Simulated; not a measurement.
Calculated 41K NMR of the central transition for K₃VS₄

Cell: a COD entry, its atoms then relaxed with PBE in this cell.

Space group Pnma (No. 62); a = 9.1430, b = 10.5900, c = 9.1070 Å.

```csv
site,Wyckoff,site symmetry,x,y,z
K1,8d,1,0.0519,0.9545,0.2078
K9,4c,.m.,0.1398,0.2500,0.4132
V,4c,.m.,0.2170,0.2500,0.9856
S17,4c,.m.,0.9991,0.2500,0.0790
S21,4c,.m.,0.1989,0.2500,0.7497
S25,8d,1,0.3314,0.0820,0.0526
```

One atom of each set is listed.

All values are calculated (DFT, PBE, plane waves and PAW, scalar-relativistic, 420 eV cutoff, Γ-centred 3×3×3 k-points, Fermi–Dirac smearing 0.02 eV), not measured.

41K has I = 3/2 and Q = 73.40 mb (Pyykkö 2018); at 11.7 T its Larmor frequency is ν₀ = 12.8 MHz. Only the quadrupole interaction is simulated: positions count from each site's isotropic chemical shift, and shift anisotropy, dipolar and J coupling are left out.

Problem. Give C_Q, η, the quadrupolar product P_Q = |C_Q|(1 + η²/3)^½, the second-order isotropic shift and the breadth of the pattern (static powder) for each K site.

Solution. 

```tsv
site	first shell	C_Q (MHz)	η	P_Q (MHz)	δ_QIS (ppm)	breadth (kHz)
K1	7 S at 3.17–3.42 Å; also 1 K at 3.73 Å	2.13	0.73	2.31	-818	76.9
K9	5 S at 3.11–3.35 Å; also 2 K at 3.73 Å, 2 S at 3.75 Å	3.11	0.56	3.27	-1637	148
```

δ_QIS = −(ν_Q²/30ν₀²)[I(I+1) − 3/4](1 + η²/3) × 10⁶ ppm with ν_Q = 3|C_Q|/[2I(2I−1)]; it falls as 1/B₀² in ppm, and the breadth as 1/B₀ in kHz.

A run of the calculation behind this (32 atoms in its input) took 79 s of wall time on 4 threads of AMD EPYC 7R43 (Zen 3), with a peak memory of 3.4 GiB. Command: `dft run input.yaml --threads 4 --pin off --max-ram 10240MiB --backend cpu --events-out ev --progress --plain --runs-dir out`. The host was shared with other jobs. The program was a development build.
